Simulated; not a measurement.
# Run record: bands, slopes and optics on a fine k mesh of CsI (Fm-3m)

Method: LDA, all-electron LAPW, scalar-relativistic.

The structure is one entry of a database and needn't be the stable phase.

Launched as:

```sh
dft run input.yaml --threads 1 --pin off --max-ram 3072MiB --backend cpu --events-out ev --progress --plain --runs-dir out
```

input.yaml:

```yaml
crystal:
  lattice:
    - [0.0, 3.905081252, 3.905081252]
    - [3.905081252, 0.0, 3.905081252]
    - [3.905081252, 3.905081252, 0.0]
  atoms:
    - { symbol: Cs, position: [0.0, 0.0, 0.0] }
    - { symbol: I, position: [0.5, 0.5, 0.5] }
kpoints:
  mp_grid: { grid: [6, 6, 6] }
scf:
  occupations: { method: fixed }
hamiltonian:
  xc: lda
  pseudopotentials: { kind: all_electron, lapw: { basis_error: 0.001 } }
output:
  forces: true
  stress: true
  eigenvalues: true
  eigenstates:
    nscf_kmesh: { grid: [12, 12, 12] }
    de_dk: true
    e_range: [-9, 13.53903]
  optics:
    e_range: [0, 25]
    de: 0.2
    sigma: 0.15
    bands: { spectra_wanted_up_to: 25 }
    nscf_kmesh: { grid: [12, 12, 12] }
checkpoint:
  write: ck
  write_wavefunctions: false
```

The program printed:

```
Warning: RAYON_NUM_THREADS=1 ignored (pool sized by the plan → 1); use --threads N
LAPW: plane waves up to 4.950 Å⁻¹, error target 1.0e-3 eV per atom; small_component_spin mean_spin; I in spheres of 1.942 Å, 25 of its electrons in bands, Dirac shells []; Cs in spheres of 1.963 Å, 25 of its electrons in bands, ...
Engine: dft, x86_64-unknown-linux-gnu
Pseudopotentials: kind: all_electron
Pseudopotential: Cs, LAPW, valence charge 25, lapw/all_electron/scalar/gaussian/Cs, Koelling and Harmon's equation, gaussian nucleus
Pseudopotential: I, LAPW, valence charge 25, lapw/all_electron/scalar/gaussian/I, Koelling and Harmon's equation, gaussian nucleus
Functional definition: SPW92
  exchange = slater_x
  correlation = pw_c
davidson cushion auto → on  (no smearing: the cushion is to keep the highest requested band from converging to the state above it; pin scf.eigensolver.cushion to override)
Crystal: 2 atoms, lattice volume = 119.102 Å³
Basis set: ecut = 93.34306836531918 eV, 259 PW (Γ), exchange–correlation at level 2
Bands: 30, of which v1, the nominal top of the filled ones, is band 25 counted from 1 (24 counted from 0)
Symmetry: 48 space group operations
Space group: Fm-3m (ITA 225), of the structure as read, at distance tolerance 4.9e-5 Å
k-points: 16 of 216
Non-local potential: Cs, projectors of the file, none
Non-local potential: I, projectors of the file, none
Initial density: superposition of atomic densities (chi_scale 0.1, normalization cell, long waves kept (reshape's long-wave potential 0.00 eV rms))
Initial wavefunctions: plane waves of lowest kinetic energy (no species holds an atomic orbital)
Functional: x = slater, c = lda
iter 1 solved again at ethr=6.36e-4 eV; its pass at ethr=1.00e-1 eV (dr2=3.18e-1 eV) is discarded
SCF iter   1: F=—  HF=-405208.037232 eV  |F-HF|=—  |Δ(HF+E_count)|=         —  Δρ=8.60e-3  dr2=3.18e-1  ethr=6.36e-4  ⟨swp⟩=2.8  Hψ=2823  notcnv=0
preconditioner: auto → Resta (q_TF=auto, 2.361 Å⁻¹)  ε∞=2.3  [insulator: Δε(μ)=4.072 eV  Ē_g=10.965 eV  n_scr=26 (ndim 8)  ℏωp=12.7 eV  f_vac=0.284  ε∞_Penn≈2.3]
SCF iter   2: F=—  HF=-405207.877988 eV  |F-HF|=—  |Δ(HF+E_count)|=   1.59e-1  Δρ=4.22e-3  dr2=7.96e-2  ethr=6.36e-4  ⟨swp⟩=2.1  Hψ=1634  notcnv=0
SCF iter   3: F=—  HF=-405207.872105 eV  |F-HF|=—  |Δ(HF+E_count)|=   5.88e-3  Δρ=2.27e-3  dr2=2.39e-2  ethr=1.59e-4  ⟨swp⟩=2.0  Hψ=1617  notcnv=0
iter 4 solved again at ethr=1.17e-6 eV; its pass at ethr=4.78e-5 eV (dr2=5.86e-4 eV) is discarded
SCF iter   4: F=—  HF=-405207.873450 eV  |F-HF|=—  |Δ(HF+E_count)|=   1.35e-3  Δρ=4.05e-4  dr2=5.86e-4  ethr=1.17e-6  ⟨swp⟩=2.3  Hψ=2719  notcnv=0
SCF iter   5: F=—  HF=-405207.873381 eV  |F-HF|=—  |Δ(HF+E_count)|=   6.94e-5  Δρ=9.08e-5  dr2=1.16e-5  ethr=1.17e-6  ⟨swp⟩=3.6  Hψ=1741  notcnv=0
SCF iter   6: F=—  HF=-405207.873397 eV  |F-HF|=—  |Δ(HF+E_count)|=   1.68e-5  Δρ=2.22e-5  dr2=9.21e-7  ethr=2.32e-8  ⟨swp⟩=3.9  Hψ=1795  notcnv=0
SCF iter   7: F=—  HF=-405207.873398 eV  |F-HF|=—  |Δ(HF+E_count)|=   8.51e-7  Δρ=1.07e-5  dr2=2.59e-7  ethr=1.84e-9  ⟨swp⟩=3.6  Hψ=1751  notcnv=0
SCF iter   8: F=—  HF=-405207.873399 eV  |F-HF|=—  |Δ(HF+E_count)|=   4.66e-7  Δρ=2.06e-6  dr2=1.25e-8  ethr=5.17e-10  ⟨swp⟩=3.9  Hψ=1786  notcnv=0
SCF iter   9: F=—  HF=-405207.873399 eV  |F-HF|=—  |Δ(HF+E_count)|=   1.66e-8  Δρ=4.56e-7  dr2=6.15e-10  ethr=2.49e-11  ⟨swp⟩=4.0  Hψ=1800  notcnv=0
SCF iter  10: F=-405207.873399 eV  HF=-405207.873399 eV  |F-HF|=2.91e-10  |Δ(HF+E_count)|=  3.49e-10  Δρ=5.73e-8  dr2=8.91e-12  ethr=4.02e-12 (applied; sched 1.23e-12)  ⟨swp⟩=3.0  Hψ=1687  notcnv=0
SCF 1 converged in 10 iterations: F = -405207.873399 eV  dr2 = 8.91e-12
NSCF: frozen V_eff on 72 k-points
the basis was enlarged: its passes take 22.7 MiB over the memory plan, 1 of 1 planned eigensolver slots
NSCF: frozen V_eff on 1 k-points
NSCF: frozen V_eff on 72 k-points
SCF converged after 10 iterations
Free energy (F): -405207.873399 eV
Harris-Foulkes:  -405207.873399 eV  (|F-HF|=2.91e-10)
Internal energy: -405207.873399 eV  (E = F + TS)
E sigma→0 (E₀):  -405207.873399 eV
Fermi energy:    3.100486 eV
--- Per-component energies (eV) ---
  E_band       = -3027.511143
  E_kinetic    = 429741.671914
  E_xc         = -9855.311510
  E_electrostatic = -825094.233803  (all electrons and nuclei)
  E_smearing   = -0.000000  (= −TS)
  E_closure    = 0.000000  (closes the sum)
  Σ components = -405207.873399   (vs F -405207.873399, Δ=0.00e0)
  Basis errors (estimates in eV, not in F): energy 3.6e-4 per atom: plane waves 3.4e-4 (1.9e-4 summed), levels above the bands 0.0e0, relativity 2.1e-9, radial functions 2.6e-5, core shells 2.4e-7; eigenvalues (radial functions ...
--- Forces (eV/Å), atoms counted from 1 ---
  atom   1  Cs     0.00000000     0.00000000     0.00000000
  atom   2  I     -0.00000000     0.00000000     0.00000000
  max |Σ_I F_I| component: 1.02e-30 eV/Å
--- Stress (GPa, compression-positive) ---
       -1.276139       0.000000       0.000000
        0.000000      -1.276139      -0.000000
        0.000000      -0.000000      -1.276139
  P = ⅓ Tr σ = -1.2761 GPa (-12.761 kbar)
--- Fermi surface from the table of eigenstates not read: on its mesh, or on one of the eight of every second point, the electrons fill whole bands (an insulator's do; a metal wants a denser output.eigenstates.nscf_kmesh) ---
```

Self-consistency was reached.

Optical constants:

Independent-particle optical response of a crystal from Kohn-Sham bands on the fine mesh, no local fields or excitons; Cartesian axes as in the input; normal incidence from vacuum, light polarised along x.

* Fine mesh: 12, 12, 12
* Line width: 0.15 eV
* Further gaussian width: 0.3 eV

| photon energy (eV) | refractive index | extinction | reflectivity | loss function | absorption (×10⁵ cm⁻¹) |
| --- | --- | --- | --- | --- | --- |
| 0.4 | 1.799 | 0 | 0.0815 | 0 | 0 |
| 0.8 | 1.806 | 0 | 0.0825 | 0 | 0 |
| 1.2 | 1.817 | 0 | 0.0842 | 0 | 0 |
| 1.6 | 1.835 | 0 | 0.0867 | 0 | 0 |
| 2 | 1.86 | 0 | 0.0904 | 0 | 0 |
| 2.4 | 1.894 | 0 | 0.0955 | 0 | 0 |
| 2.8 | 1.945 | 0.001 | 0.1029 | 0.0002 | 0.002 |
| 3.2 | 2.024 | 0.012 | 0.1147 | 0.003 | 0.04 |
| 3.6 | 2.126 | 0.065 | 0.1301 | 0.0135 | 0.237 |
| 4 | 2.225 | 0.162 | 0.1464 | 0.0291 | 0.656 |
| 4.4 | 2.314 | 0.317 | 0.1648 | 0.0493 | 1.412 |
| 4.8 | 2.338 | 0.525 | 0.181 | 0.0745 | 2.555 |
| 5.2 | 2.292 | 0.741 | 0.1948 | 0.1009 | 3.904 |
| 5.6 | 2.137 | 0.954 | 0.205 | 0.1359 | 5.417 |
| 6 | 1.892 | 0.992 | 0.1904 | 0.1803 | 6.035 |
| 6.4 | 1.875 | 0.917 | 0.1765 | 0.1813 | 5.951 |
| 6.8 | 1.903 | 1.128 | 0.2152 | 0.1792 | 7.772 |
| 7.2 | 1.628 | 1.365 | 0.2574 | 0.2182 | 9.959 |
| 7.6 | 1.247 | 1.356 | 0.2758 | 0.2935 | 10.45 |
| 8 | 0.936 | 1.16 | 0.2651 | 0.4398 | 9.409 |
| 8.4 | 0.793 | 0.799 | 0.1766 | 0.7892 | 6.799 |
| 8.8 | 0.96 | 0.528 | 0.068 | 0.7032 | 4.707 |
| 9.2 | 1.1 | 0.501 | 0.056 | 0.5163 | 4.67 |
| 9.6 | 1.136 | 0.495 | 0.0548 | 0.4765 | 4.814 |
| 10 | 1.14 | 0.42 | 0.0413 | 0.4401 | 4.26 |
| 10.4 | 1.293 | 0.307 | 0.0337 | 0.2541 | 3.234 |
| 10.8 | 1.523 | 0.416 | 0.0683 | 0.2037 | 4.548 |
| 11.2 | 1.548 | 0.665 | 0.107 | 0.2556 | 7.545 |
| 11.6 | 1.414 | 0.789 | 0.123 | 0.3247 | 9.273 |
| 12 | 1.307 | 0.811 | 0.1258 | 0.3787 | 9.864 |
| 12.4 | 1.216 | 0.788 | 0.1206 | 0.4347 | 9.899 |
| 12.8 | 1.221 | 0.703 | 0.1001 | 0.4355 | 9.121 |
| 13.2 | 1.357 | 0.766 | 0.1163 | 0.3528 | 10.25 |
| 13.6 | 1.319 | 1.003 | 0.1736 | 0.3507 | 13.83 |
| 14 | 1.073 | 1.118 | 0.2263 | 0.4162 | 15.86 |
| 14.4 | 0.856 | 1.025 | 0.2381 | 0.5518 | 14.96 |
| 14.8 | 0.832 | 0.883 | 0.1955 | 0.6782 | 13.25 |
| 15.2 | 0.846 | 0.938 | 0.2106 | 0.6238 | 14.44 |
| 15.6 | 0.666 | 0.967 | 0.2819 | 0.6775 | 15.29 |
| 16 | 0.541 | 0.833 | 0.2947 | 0.9253 | 13.51 |
| 16.4 | 0.493 | 0.75 | 0.2934 | 1.14 | 12.46 |
| 16.8 | 0.4 | 0.622 | 0.3187 | 1.662 | 10.6 |
| 17.2 | 0.453 | 0.435 | 0.2126 | 2.535 | 7.585 |
| 17.6 | 0.533 | 0.418 | 0.1553 | 2.116 | 7.45 |
| 18 | 0.522 | 0.389 | 0.1538 | 2.261 | 7.095 |
| 18.4 | 0.528 | 0.323 | 0.134 | 2.322 | 6.026 |
| 18.8 | 0.564 | 0.27 | 0.1044 | 1.992 | 5.149 |
| 19.2 | 0.6 | 0.243 | 0.0838 | 1.663 | 4.73 |
| 19.6 | 0.621 | 0.231 | 0.0735 | 1.488 | 4.579 |
| 20 | 0.628 | 0.21 | 0.0676 | 1.37 | 4.256 |
| 20.4 | 0.639 | 0.185 | 0.0605 | 1.207 | 3.817 |
| 20.8 | 0.653 | 0.151 | 0.0518 | 0.9737 | 3.173 |
| 21.2 | 0.685 | 0.124 | 0.04 | 0.7234 | 2.671 |
| 21.6 | 0.717 | 0.112 | 0.0312 | 0.5776 | 2.448 |
| 22 | 0.751 | 0.109 | 0.024 | 0.4921 | 2.422 |
| 22.4 | 0.779 | 0.129 | 0.0206 | 0.5158 | 2.92 |
| 22.8 | 0.774 | 0.155 | 0.0236 | 0.617 | 3.577 |
| 23.2 | 0.746 | 0.161 | 0.0293 | 0.7057 | 3.776 |
| 23.6 | 0.722 | 0.13 | 0.0315 | 0.6463 | 3.105 |
| 24 | 0.731 | 0.096 | 0.0271 | 0.4755 | 2.342 |
| 24.4 | 0.746 | 0.076 | 0.0231 | 0.3609 | 1.89 |
| 24.8 | 0.759 | 0.065 | 0.0201 | 0.2945 | 1.643 |

### Dielectric function

| Item | Value |
| --- | --- |
| Fine mesh | 12, 12, 12 |
| Line width | 0.15 eV |
| Further gaussian width | 0.3 eV |

```tsv
photon energy (eV)	dielectric real xx	dielectric imag xx
0.8	3.261	0
1.6	3.367	0
2.4	3.588	0
3.2	4.097	0.05
4	4.925	0.72
4.8	5.192	2.456
5.6	3.657	4.079
6.4	2.673	3.44
7.2	0.788	4.443
8	-0.471	2.172
8.8	0.644	1.014
9.6	1.047	1.124
10.4	1.579	0.794
11.2	1.953	2.057
12	1.051	2.12
12.8	0.997	1.717
13.6	0.734	2.647
14.4	-0.317	1.755
15.2	-0.163	1.586
16	-0.401	0.902
16.8	-0.228	0.498
17.6	0.11	0.445
18.4	0.175	0.341
19.2	0.301	0.292
20	0.351	0.264
20.8	0.404	0.197
21.6	0.502	0.16
22.4	0.59	0.2
23.2	0.531	0.24
24	0.526	0.141
24.8	0.572	0.099
```

**Optical peaks**

Highest local maxima between 0.6 eV and the top less 1.5 eV.

* Fine mesh: 12, 12, 12
* Window top: 25 eV
* Line width: 0.15 eV
* Further gaussian width: 0.3 eV
* Highest loss peak energy x: 17.2 eV
* Highest loss peak height x: 2.535
* Highest eps2 peak energy x: 7.037 eV
* Highest eps2 peak height x: 4.571
* Dielectric electronic (x, y, z): 3.224, 3.224, 3.224
* Refractive index at 1 eV, x-polarised: 1.811
* Refractive index at 2 eV, x-polarised: 1.86

Keep in mind: no spin-orbit coupling on heavy atoms; semilocal gaps are low, and what follows the gap (onsets, screening, light masses) shifts with it; spectra summed at the mesh points alone.

Cost: 71 s on 1 thread of Intel(R) Xeon(R) Platinum 8375C CPU @ 2.90GHz (Ice Lake), with other jobs on the host, peak memory 0.43 GiB.
